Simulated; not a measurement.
## Calculated Na-23 nuclear quadrupole resonance for Na₂MgAlF₇

Cell: a Materials Project structure (computed, not necessarily an observed phase), taken as it stands.

```
Na Mg Al F
1.0
    -5.06977    3.72362    3.57955
     5.06977   -3.72362    3.57955
     5.06977    3.72362   -3.57955
Na Mg Al F
4 2 2 14
Cartesian
  2.5349 -1.6599 2.4049
  2.5349 5.3835 -1.1747
  0.0000 0.0000 0.5717
  5.0698 0.0000 0.5717
  2.5349 1.8480 -1.1434
  2.5349 1.8757 2.4362
  0.0000 0.0000 4.2253
  0.0000 3.7236 0.6458
  3.9244 0.5155 2.9042
  1.1454 3.2081 -0.6754
  3.9244 3.2081 -0.6754
  1.1454 0.5155 2.9042
  -1.1305 4.2523 1.9625
  1.1305 3.1949 1.9625
  3.9393 3.1949 1.9625
  1.1305 0.5287 5.5421
  2.5349 2.7001 4.2312
  2.5349 1.0235 0.6516
  5.9437 2.0875 0.6380
  -0.8739 1.6361 4.2176
  0.8739 5.3597 0.6380
  -0.8739 2.0875 0.6380
```

Atoms are numbered from 1 in the order listed; like atoms form one site, named after its first atom.

Method: Kohn–Sham DFT, PBE, plane waves and PAW, scalar-relativistic, 420 eV cutoff, Γ-centred 5×5×5 k-points, Fermi–Dirac smearing 0.02 eV.

Na-23: I = 3/2, Q = 104.0 mb (year-2017 value). Static lattice, zero field.

Sites with a gradient: Na1 (atoms 1, 2; 6 F at 2.46–2.63 Å; also 2 F at 2.98 Å); Na3 (atoms 3, 4; 8 F at 2.26–2.73 Å).

Problem. The simulated spectrum has lines at 1.19, 1.55 MHz. Sort them into the sets that belong together, and say which site each set most likely comes from.

Solution. For I = 3/2 there is one line, ν = (|C_Q|/2)(1 + η²/3)^½. Na1: 1.19 MHz (|C_Q| = 2.37 MHz, η = 0.09). Na3: 1.55 MHz (|C_Q| = 3.04 MHz, η = 0.34).

The sites follow from the calculation. Like point charges on the first shell alone (each adding as 1/d³) would put Na1 above Na3: the covalent part of each bond and the atoms beyond the first shell count as well.

Hardware: 1 thread of Arm Neoverse V2 (aarch64; 8 cores open to the job, memory cap 2.5 GiB, no GPU), a shared host with a load of 0.9 a core. Wall time 1.8 min, CPU time 1.8 min, peak memory 0.81 GiB.
